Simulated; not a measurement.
CuTe: band structure with LDA

The system is CuTe.

```xyz
4
Lattice="3.1550 0.0000 0.0000 0.0000 4.0920 0.0000 0.0000 0.0000 6.9560" Properties=species:S:1:pos:R:3 pbc="T T T"
Te    1.5775    2.0460    5.4166
Te    0.0000    0.0000    1.5394
Cu    1.5775    0.0000    3.8070
Cu    0.0000    2.0460    3.1490
```

```yaml
Program: an electronic-structure code
Task: band structure
Functional: LDA
Potentials_or_basis: built-in PAW
Cutoff: "420 eV (not typed: the program's choice for these potentials)"
k_mesh: 8 × 7 × 4
Occupations: fermi-dirac, width 0.05 eV
Spin: no spin polarisation
Path: "[[\"G\", \"X\", \"S\", \"Y\", \"G\", \"Z\", \"U\", \"R\", \"T\", \"Z\"], [\"Y\", \"T\"], [\"U\", \"X\"], [\"S\", \"R\"]]"
Points_for_each_segment_of_the_path: 14
```

```
Pressure               : -5.0 GPa
Largest force          : 0.519 eV/Å
Band gap on the k mesh : none (metal or under the smearing width)
```

Forces in eV/Å, atoms in the order of the input:
```
Te   0.000  0.000 -0.519
Te   0.000  0.000  0.519
Cu   0.000  0.000 -0.161
Cu   0.000  0.000  0.161
```

Stress tensor (GPa, compression positive):
```
-4.90  0.00  0.00
 0.00 -5.82  0.00
 0.00  0.00 -4.40
```

Levels at the corners of the path, in eV from the Fermi level:
| point | band 32 | band 33 | band 34 | band 35 | band 36 | band 37 |
| --- | --- | --- | --- | --- | --- | --- |
| Γ | -1.79 | -0.91 | 0.30 | 1.50 | 1.83 | 2.50 |
| X | -2.27 | -1.29 | -1.29 | 0.53 | 0.53 | 3.22 |
| S | -2.04 | -1.66 | -1.66 | -1.56 | -1.56 | 2.27 |
| Y | -2.27 | -2.13 | -2.13 | 2.93 | 2.93 | 4.22 |
| Γ | -1.79 | -0.91 | 0.30 | 1.50 | 1.83 | 2.50 |
| Z | -1.99 | -1.79 | -0.40 | 2.17 | 2.50 | 2.73 |
| U | -2.18 | -0.59 | -0.59 | 0.54 | 0.54 | 1.56 |
| R | -2.11 | -1.87 | -1.87 | -1.40 | -1.40 | 3.57 |
| T | -2.27 | -1.67 | -1.67 | 1.66 | 1.66 | 2.94 |
| Z | -1.99 | -1.79 | -0.40 | 2.17 | 2.50 | 2.73 |
| Y | -2.27 | -2.13 | -2.13 | 2.93 | 2.93 | 4.22 |
| T | -2.27 | -1.67 | -1.67 | 1.66 | 1.66 | 2.94 |
| U | -2.18 | -0.59 | -0.59 | 0.54 | 0.54 | 1.56 |
| X | -2.27 | -1.29 | -1.29 | 0.53 | 0.53 | 3.22 |
| S | -2.04 | -1.66 | -1.66 | -1.56 | -1.56 | 2.27 |
| R | -2.11 | -1.87 | -1.87 | -1.40 | -1.40 | 3.57 |

It took 42 s on 2 threads of Intel(R) Xeon(R) Processor @ 2.50GHz (Skylake/Cascade Lake), with other jobs on the host, peak memory 0.67 GiB.

Caveat: spin-orbit coupling is left out, which moves the levels of the heavy elements; the PAW data sets come from PBE, with cores solved anew for the run's functional, which leaves a small shift of forces and pressure.
